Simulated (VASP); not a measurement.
MnSe:

```
CELL_PARAMETERS angstrom
0.00000 2.72400 2.72400
2.72400 0.00000 2.72400
5.44800 5.44800 0.00000
ATOMIC_POSITIONS crystal
Mn 0.00000 0.00000 0.00000
Mn 0.00000 0.00000 0.50000
Se 0.50000 0.50000 0.25000
Se 0.50000 0.50000 0.75000
```

Base run:

- Program: VASP 6.6.1
- Functional: PBEsol
- Potentials or basis: VASP PAW PBE potentials, release 64 (Mn_pv, Se)
- Cutoff: 520 eV
- k mesh: 7 × 7 × 4
- Occupations: gaussian, width 0.05 eV
- Spin: collinear spin, ferromagnetic start
- Starting moments: [4.0, 4.0, 0.0, 0.0] μB
- Hubbard terms: Mn d U = 4 eV

Its results: band gap on the k mesh 0.49 eV; pressure 0.7 GPa; net moment 10.00 μB per cell; site moments Mn +4.59; Se +0.08 μB.

Problem. The run is repeated on the same cell with these changes: spin from collinear spin, ferromagnetic start to collinear spin, antiferromagnetic start; moments at the start from [4.0, 4.0, 0.0, 0.0] to [4.0, -4.0, 0.0, 0.0]. What comes out?

Solution. Band gap on the k mesh 1.66 eV; pressure -0.4 GPa; net moment 0.00 μB per cell; site moments Mn +4.51, -4.51; Se +0.00 μB.

Caveats: the PAW data sets were made with another functional, which shifts forces and pressure a little; an odd mesh through Γ misses points on the zone boundary, where band edges often lie.

Cost: two timed runs behind this (PBEsol+U single point; inputs of 4 atoms) needed 2.4 min of wall time each, on one MPI rank of Intel Xeon 6975P-C (Granite Rapids). Launch command: `mpirun -np 1 vasp_std > vasp.out`. The hosts were shared with other jobs.
